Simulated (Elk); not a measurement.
Al: equation of state with PBE

Al:

```
Al
1.0
    -1.59122    1.59122    1.59122
     1.59122   -1.59122    1.59122
     1.59122    1.59122   -1.59122
Al
1
Direct
  0.00000 0.00000 0.00000
```

This isn't the form of Al at room conditions, which is fcc.

```yaml
Program: Elk 11.2.3 (patched build)
Task: equation of state
Functional: PBE
Potentials_or_basis: APW+lo with extra local orbitals
rgkmax: 8
k_mesh: 12 × 12 × 12
Occupations: fermi-dirac, width 0.05 eV
Spin: no spin polarisation
```

| Property | Result |
| --- | --- |
| Equilibrium volume | 16.94 Å³/atom (rough: see the caveat) |
| Bulk modulus | 70 GPa (rough) |

Energy against volume, from the lowest point:
```tsv
volume (Å³/atom)	energy (meV/atom)
15.149	49.09
15.471	31.80
15.793	18.61
16.116	9.18
16.438	3.11
16.760	0.13
17.083	0.00
```

All runs of the series together: 62 s on 4 threads of Arm Neoverse N1, on a shared host.

Caveat: the basis is too light for moduli.
